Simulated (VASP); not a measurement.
# La3Te4: relaxation of cell and atoms with PBE

The system is La3Te4.

```xyz
14
Lattice="-4.8404 4.8404 4.8404 4.8404 -4.8404 4.8404 4.8404 4.8404 -4.8404" Properties=species:S:1:pos:R:3 pbc="T T T"
La    3.6303    0.0000    2.4202
La    2.4202    3.6303    0.0000
La    1.2101    0.0000    7.2606
La    7.2606    1.2101    0.0000
La    0.0000    2.4202    3.6303
La    0.0000    7.2606    1.2101
Te    0.7407    0.7407    0.7407
Te   -1.6795    1.6795    6.5200
Te   -0.7407    4.0997    0.7407
Te    6.5200   -1.6795    1.6795
Te    0.7407   -0.7407    4.0997
Te    3.1609    3.1609    3.1609
Te    4.0997    0.7407   -0.7407
Te    1.6795    6.5200   -1.6795
```

```yaml
Program: VASP 6.6.1
Task: relaxation of cell and atoms
Functional: PBE
Potentials_or_basis: VASP PAW PBE potentials, release 64 (La, Te)
Cutoff: 300 eV
k_mesh: 3 × 3 × 3
Occupations: methfessel-paxton, width 0.1 eV
Spin: no spin polarisation
Further_INCAR_settings: ALGO = Normal; EDIFF = 1e-07; IBRION = 2; EDIFFG = -0.005; NSW = 90; ISIF = 3
```

- Pressure after relaxing: 0.0 GPa
- Band gap on the k mesh: none (metal or under the smearing width)

Final structure:
```
La Te
1.0
    -4.84040    4.84040    4.84040
     4.84040   -4.84040    4.84040
     4.84040    4.84040   -4.84040
La Te
6 8
Direct
  0.25000 0.62500 0.37500
  0.37500 0.25000 0.62500
  0.75000 0.87500 0.12500
  0.12500 0.75000 0.87500
  0.62500 0.37500 0.25000
  0.87500 0.12500 0.75000
  0.15302 0.15302 0.15302
  0.84698 0.50000 0.00000
  0.50000 0.00000 0.34698
  0.00000 0.84698 0.50000
  0.34698 0.50000 0.00000
  0.65302 0.65302 0.65302
  0.00000 0.34698 0.50000
  0.50000 0.00000 0.84698
```

Levels at points of the mesh, in eV from the Fermi level:
| k point | band 55 | band 56 | band 57 | band 58 | band 59 | band 60 |
| --- | --- | --- | --- | --- | --- | --- |
| (0.00, 0.00, 0.00) | -1.76 | -1.76 | -0.52 | -0.52 | -0.23 | -0.23 |

Wall time 58 s on 4 MPI ranks on Intel(R) Xeon(R) Platinum 8259CL CPU @ 2.50GHz (Skylake/Cascade Lake), with other jobs on the host, peak memory 0.18 GiB a rank.

Caveat: the relaxation stopped at its first step, so nothing moved. Spin-orbit coupling is left out, which matters for the levels of La, Te.
